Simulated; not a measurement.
# W3N4: the cost of one run

Method: DFT PBE, scalar-relativistic, plane waves, PAW.

5 further runs of the same task are left out: 5 set aside as unsound or not needed.

**1. The system as given**

The structure is cubic, space group Pm-3m (No. 221). The conventional cell has a = 4.216 Å, b = 4.216 Å, c = 4.216 Å, α = 90.00°, β = 90.00°, γ = 90.00°. W (site symmetry 4/mmm) has 6 N at 2.11 Å as nearest neighbours. N (site symmetry m-3m) has 6 W at 2.11 Å as nearest neighbours. N (site symmetry 4/mmm) is surrounded by 4 W at 2.11 Å.

As a file:

```cif
data_structure
_symmetry_space_group_name_H-M 'P 1'
_symmetry_Int_Tables_number 1
_cell_length_a 4.2161
_cell_length_b 4.2161
_cell_length_c 4.2161
_cell_angle_alpha 90.000
_cell_angle_beta 90.000
_cell_angle_gamma 90.000
_cell_volume 74.95
loop_
_atom_site_label
_atom_site_type_symbol
_atom_site_fract_x
_atom_site_fract_y
_atom_site_fract_z
_atom_site_occupancy
W1 W 0.50000 0.50000 0.00000 1
W2 W 0.00000 0.50000 0.50000 1
W3 W 0.50000 0.00000 0.50000 1
N1 N 0.50000 0.50000 0.50000 1
N2 N 0.50000 0.00000 0.00000 1
N3 N 0.00000 0.50000 0.00000 1
N4 N 0.00000 0.00000 0.50000 1
```

It is the result of an earlier relaxation at this level (volume 10.71 Å³/atom; gap on the mesh: none (metal)).

**2. Zero strain**

File input.yaml:

```yaml
crystal:
  lattice:
    - [4.2161367374, 0.0, 0.0]
    - [0.0, 4.2161367374, 0.0]
    - [0.0, 0.0, 4.2161367374]
  atoms:
    - { symbol: W, position: [0.5, 0.5, 0.0] }
    - { symbol: W, position: [0.0, 0.5, 0.5] }
    - { symbol: W, position: [0.5, 0.0, 0.5] }
    - { symbol: "N", position: [0.5, 0.5, 0.5] }
    - { symbol: "N", position: [0.5, 0.0, 0.0] }
    - { symbol: "N", position: [0.0, 0.5, 0.0] }
    - { symbol: "N", position: [0.0, 0.0, 0.5] }
basis:
  ecutwfc: 420
kpoints:
  mp_grid: { grid: [8, 8, 8] }
hamiltonian:
  xc: pbe
scf:
  occupations: { method: gaussian, width: 0.1 }
output:
  forces: true
  stress: true
  eigenvalues: true
```

The run is started by

```console
> dft run input.yaml --threads 2 --pin off --max-ram 5120MiB --backend cpu --events-out ev --progress --plain --runs-dir out
```

**Question.** How long does this run take on 2 threads of Intel Xeon Platinum 8259CL at 2.50GHz (Skylake/Cascade Lake), shared host, and how much memory does it need?

About 2.7 s, with a peak of 0.45 GiB.
